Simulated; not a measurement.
**EuAl2Ge2: the effect of starting spin order**

The system is EuAl2Ge2.

```
Eu Ge Al
1.0
     4.21400    0.00000    0.00000
    -2.10700    3.64943    0.00000
     0.00000    0.00000    7.32000
Eu Ge Al
1 2 2
Direct
  0.00000 0.00000 0.00000
  0.66667 0.33333 0.73160
  0.33333 0.66667 0.26840
  0.66667 0.33333 0.36170
  0.33333 0.66667 0.63830
```

Alike in all runs:

- Program: an electronic-structure code
- Task: single point
- Functional: PBE
- Potentials or basis: built-in PAW
- Cutoff: 420 eV (not typed: the program's choice for these potentials)
- k mesh: 7 × 7 × 4
- Occupations: fermi-dirac, width 0.05 eV

One run gave: energy over the lowest run 1424.9 meV/atom; pressure -2.0 GPa; largest force 0.26 eV/Å; final net moment 0.00 μB; final largest site moment 0.00 μB. Which starting spin order did it use?
A. fm
B. random
C. spin off

C.

| starting spin order | spin | starting moments | energy over the lowest run (meV/atom) | pressure (GPa) | largest force (eV/Å) | final net moment (μB) | final largest site moment (μB) |
| --- | --- | --- | --- | --- | --- | --- | --- |
| spin off | no spin polarisation | - | 1424.9 | -2.0 | 0.26 | 0.00 | 0.00 |
| fm | collinear spin, ferromagnetic start | [7.0, 0.0, 0.0, 0.0, 0.0] μB | 0.0 | 0.0 | 0.34 | 6.88 | 6.73 |
| random | collinear spin, random start | [-3.92, 0.0, 0.0, 0.0, 0.0] μB | 0.0 | 0.0 | 0.34 | -6.88 | 6.73 |

Timing: 3 timed runs behind this (PBE single point; inputs of 5 atoms) took 6.8 to 13 s of wall time each, on 2 threads of Intel Xeon Platinum 8488C (Sapphire Rapids). Launch command: `dft run input.yaml --threads 2 --pin off --max-ram 5632MiB --backend cpu --events-out ev --progress --plain --runs-dir out`. The hosts were shared with other jobs. The program was a development build.
